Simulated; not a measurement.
# TiRu: one cell under several functionals

How much do pressure and electronic structure of TiRu hang on the functional? The cell is held and solved under LDA, PBEsol, r²SCAN. Some runs scale the volume too.

Computed with an electronic-structure code (DFT, scalar-relativistic, functionals as named in each step, unless a step's input says otherwise).

## 1. Starting point

It takes space group Pm-3m (No. 221, cubic). Conventional cell: a = 3.067 Å, b = 3.067 Å, c = 3.067 Å, α = 90.00°, β = 90.00°, γ = 90.00°. Ti (site symmetry m-3m) has 8 Ru at 2.66 Å as nearest neighbours. Ru (site symmetry m-3m) has 8 Ti at 2.66 Å as nearest neighbours.

Structure file:

```xyz
2
Lattice="3.0670 0.0000 0.0000 0.0000 3.0670 0.0000 0.0000 0.0000 3.0670" Properties=species:S:1:pos:R:3 pbc="T T T"
Ti    1.5335    1.5335    1.5335
Ru    0.0000    0.0000    0.0000
```

Atoms are numbered in the order of the input: Ti1, Ru2.

## 2. LDA, LAPW

Input file input.yaml:

```yaml
crystal:
  lattice:
    - [3.067, 0.0, 0.0]
    - [0.0, 3.067, 0.0]
    - [0.0, 0.0, 3.067]
  atoms:
    - { symbol: Ti, position: [0.5, 0.5, 0.5] }
    - { symbol: Ru, position: [0.0, 0.0, 0.0] }
kpoints:
  mp_grid: { grid: [13, 13, 13] }
  band_path:
    path:
      - [0.0, 0.0, 0.0]
      - [0.0, 0.5, 0.0]
      - [0.5, 0.5, 0.0]
      - [0.0, 0.0, 0.0]
      - [0.5, 0.5, 0.5]
      - [0.0, 0.5, 0.0]
      - [0.5, 0.5, 0.5]
      - [0.5, 0.5, 0.0]
    npoints: 5
scf:
  occupations: { method: fermi_dirac, width: 0.08 }
hamiltonian:
  xc: lda
  pseudopotentials: { kind: all_electron, lapw: { basis_error: 0.0005 } }
output:
  forces: true
  stress: true
  eigenvalues: true
```

## 3. LDA, PAW

Edit input.yaml of step 2 so:

```diff
@@ -25,3 +25,3 @@
   xc: lda
-  pseudopotentials: { kind: all_electron, lapw: { basis_error: 0.0005 } }
+  pseudopotentials: { kind: paw }
 output:
@@ -30 +30,2 @@
   eigenvalues: true
+  efg: { contact_densities: true }
```

## 4. LDA, LAPW, volume × 1.04

Input file input.yaml:

```yaml
crystal:
  lattice:
    - [3.1073598915, 0.0, 0.0]
    - [0.0, 3.1073598915, 0.0]
    - [0.0, 0.0, 3.1073598915]
  atoms:
    - { symbol: Ti, position: [0.5, 0.5, 0.5] }
    - { symbol: Ru, position: [0.0, 0.0, 0.0] }
kpoints:
  mp_grid: { grid: [13, 13, 13] }
scf:
  occupations: { method: fermi_dirac, width: 0.08 }
hamiltonian:
  xc: lda
  pseudopotentials: { kind: all_electron, lapw: { basis_error: 0.0005 } }
output:
  forces: true
  stress: true
  eigenvalues: true
```

## 5. LDA, PAW, volume × 1.04

Edit input.yaml of step 4 so:

```diff
@@ -14,3 +14,3 @@
   xc: lda
-  pseudopotentials: { kind: all_electron, lapw: { basis_error: 0.0005 } }
+  pseudopotentials: { kind: paw }
 output:
@@ -19 +19,2 @@
   eigenvalues: true
+  efg: { contact_densities: true }
```

## 6. PBEsol, LAPW

Input file input.yaml:

```yaml
crystal:
  lattice:
    - [3.067, 0.0, 0.0]
    - [0.0, 3.067, 0.0]
    - [0.0, 0.0, 3.067]
  atoms:
    - { symbol: Ti, position: [0.5, 0.5, 0.5] }
    - { symbol: Ru, position: [0.0, 0.0, 0.0] }
kpoints:
  mp_grid: { grid: [13, 13, 13] }
  band_path:
    path:
      - [0.0, 0.0, 0.0]
      - [0.0, 0.5, 0.0]
      - [0.5, 0.5, 0.0]
      - [0.0, 0.0, 0.0]
      - [0.5, 0.5, 0.5]
      - [0.0, 0.5, 0.0]
      - [0.5, 0.5, 0.5]
      - [0.5, 0.5, 0.0]
    npoints: 5
scf:
  occupations: { method: fermi_dirac, width: 0.08 }
hamiltonian:
  xc: pbesol
  pseudopotentials: { kind: all_electron, lapw: { basis_error: 0.0005 } }
output:
  forces: true
  stress: true
  eigenvalues: true
```

## 7. PBEsol, PAW

Edit input.yaml of step 6 so:

```diff
@@ -25,3 +25,3 @@
   xc: pbesol
-  pseudopotentials: { kind: all_electron, lapw: { basis_error: 0.0005 } }
+  pseudopotentials: { kind: paw }
 output:
@@ -30 +30,2 @@
   eigenvalues: true
+  efg: { contact_densities: true }
```

## 8. r²SCAN, LAPW

Edit input.yaml of step 7 so:

```diff
@@ -24,4 +24,4 @@
 hamiltonian:
-  xc: pbesol
-  pseudopotentials: { kind: paw }
+  xc: r2scan
+  pseudopotentials: { kind: all_electron, lapw: { basis_error: 0.0005 } }
 output:
@@ -30,2 +30 @@
   eigenvalues: true
-  efg: { contact_densities: true }
```

## 9. r²SCAN, PAW

Edit input.yaml of step 8 so:

```diff
@@ -25,3 +25,3 @@
   xc: r2scan
-  pseudopotentials: { kind: all_electron, lapw: { basis_error: 0.0005 } }
+  pseudopotentials: { kind: paw }
 output:
@@ -30 +30,2 @@
   eigenvalues: true
+  efg: { contact_densities: true }
```

## 10. r²SCAN, LAPW, volume × 0.96

Input file input.yaml:

```yaml
crystal:
  lattice:
    - [3.0255489728, 0.0, 0.0]
    - [0.0, 3.0255489728, 0.0]
    - [0.0, 0.0, 3.0255489728]
  atoms:
    - { symbol: Ti, position: [0.5, 0.5, 0.5] }
    - { symbol: Ru, position: [0.0, 0.0, 0.0] }
kpoints:
  mp_grid: { grid: [13, 13, 13] }
scf:
  occupations: { method: fermi_dirac, width: 0.08 }
hamiltonian:
  xc: r2scan
  pseudopotentials: { kind: all_electron, lapw: { basis_error: 0.0005 } }
output:
  forces: true
  stress: true
  eigenvalues: true
```

## 11. r²SCAN, PAW, volume × 0.96

Edit input.yaml of step 10 so:

```diff
@@ -14,3 +14,3 @@
   xc: r2scan
-  pseudopotentials: { kind: all_electron, lapw: { basis_error: 0.0005 } }
+  pseudopotentials: { kind: paw }
 output:
@@ -19 +19,2 @@
   eigenvalues: true
+  efg: { contact_densities: true }
```

(Steps that only read results are left out.)

**Question.** What will these runs give? Wanted: pressure, LDA; pressure, PBEsol; pressure, r²SCAN; pressure, LDA, LAPW, volume × 1.04; pressure, r²SCAN, LAPW, volume × 0.96.

As calculated:

| quantity | value |
| --- | --- |
| pressure, LDA (LAPW) | -10.19 GPa |
| pressure, PBEsol (LAPW) | -4.69 GPa |
| pressure, r²SCAN (LAPW) | -0.20 GPa |
| pressure, LDA, LAPW, volume × 1.04 | -17.49 GPa |
| pressure, r²SCAN, LAPW, volume × 0.96 | 9.94 GPa |

What this shows: LAPW pressures run LDA (-10.2 GPa) < PBEsol (-4.7 GPa) < r²SCAN (-0.2 GPa); a lower pressure means a smaller equilibrium volume. A straight line through the two r²SCAN volumes puts zero pressure near 14.41 Å³/atom. Over the pairs set side by side here (LDA, LDA, PBEsol, r²SCAN, r²SCAN), PAW stays within 0.05 GPa of LAPW.

Run times: 10 timed runs behind this (inputs of 2 atoms) took 4.2 to 37 s of wall time each (median 17 s), on one thread (processor not recorded). The program was a development build.
